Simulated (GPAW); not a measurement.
KI:

```
I K
1.0
     0.00000    3.53277    3.53277
     3.53277    0.00000    3.53277
     3.53277    3.53277    0.00000
I K
1 1
Direct
  0.50000 0.50000 0.50000
  0.00000 0.00000 0.00000
```

```yaml
Program: GPAW 26.7.0
Task: relaxation of cell and atoms
Functional: PBEsol
Dispersion: D4
Potentials_or_basis: PAW data sets generated in the run's folder for this functional
Cutoff: 600 eV
Basis: pw
k_mesh: 7 × 7 × 7
Occupations: fermi-dirac, width 0.05 eV
Spin: no spin polarisation
```

At the start: pressure -0.7 GPa; volume 44.09 Å³/atom.

Q: Where does the relaxation end?

A: Over 3 steps the energy falls by 5.1 meV/atom and the volume is 41.49 Å³/atom (-5.9 %); space group Fm-3m (No. 225, to 0.05 Å).

The path:
```tsv
step	energy change (eV)	largest force (eV/Å)	pressure (GPa)	volume (Å³)
1	0.0000	0.0000	-0.65	88.18
2	-0.0013	0.0000	-0.62	87.84
3	-0.0102	0.0000	0.06	82.98
```

Final structure:
```xyz
2
Lattice="0.0000 3.4620 3.4620 3.4620 0.0000 3.4620 3.4620 3.4620 0.0000" Properties=species:S:1:pos:R:3 pbc="T T T"
I     3.4620    3.4620    3.4620
K     0.0000    0.0000    0.0000
```

Caveat: the real-space grid changes only in steps as the cell moves.

Run time: the PBEsol+D4 cell relaxation behind this (2 atoms in its input) needed 45 s of wall time on one thread of Intel Xeon 6975P-C (Granite Rapids). The host was shared with other jobs, which can slow a run.
